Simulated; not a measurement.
The system is SiTe2.

```
Te Si
1.0
     3.80047    0.00000    0.00000
    -1.90024    3.29130    0.00000
     0.00000    0.00000    7.07909
Te Si
2 1
Cartesian
  1.9002 1.0971 1.6041
  0.0000 2.1942 5.4750
  0.0000 0.0000 0.0000
```

The cell comes from a database or a generator and needn't be the stable form of this composition.

Base run:

| Item | Value |
| --- | --- |
| Program | unnamed code |
| Functional | r2SCAN |
| Potentials or basis | all-electron LAPW, scalar-relativistic |
| Cutoff | 183 eV (chosen from the basis error) |
| Basis error allowed | 0.002 eV/atom |
| k mesh | 8 × 8 × 4 |
| Occupations | fermi-dirac, width 0.05 eV |
| Spin | no spin polarisation |

Its results: pressure 0.0 GPa; largest force 0.060 eV/Å.

The run is repeated on the same cell with these changes: functional from r2SCAN to PBEsol. What comes out?

Pressure -1.5 GPa; largest force 0.080 eV/Å.

Caveats: this functional lacks dispersion, which binds the layers, so the pressure and a relaxed spacing across them are unreliable (some runs).

Wall time of the runs with 3 atoms in the input: PBEsol band structure, 10 s; r2SCAN band structure, 11 s. They ran on 2 threads of Arm Neoverse V2. The times give a sense of scale, and aren't a controlled comparison. The hosts were shared, and the program was a development build.
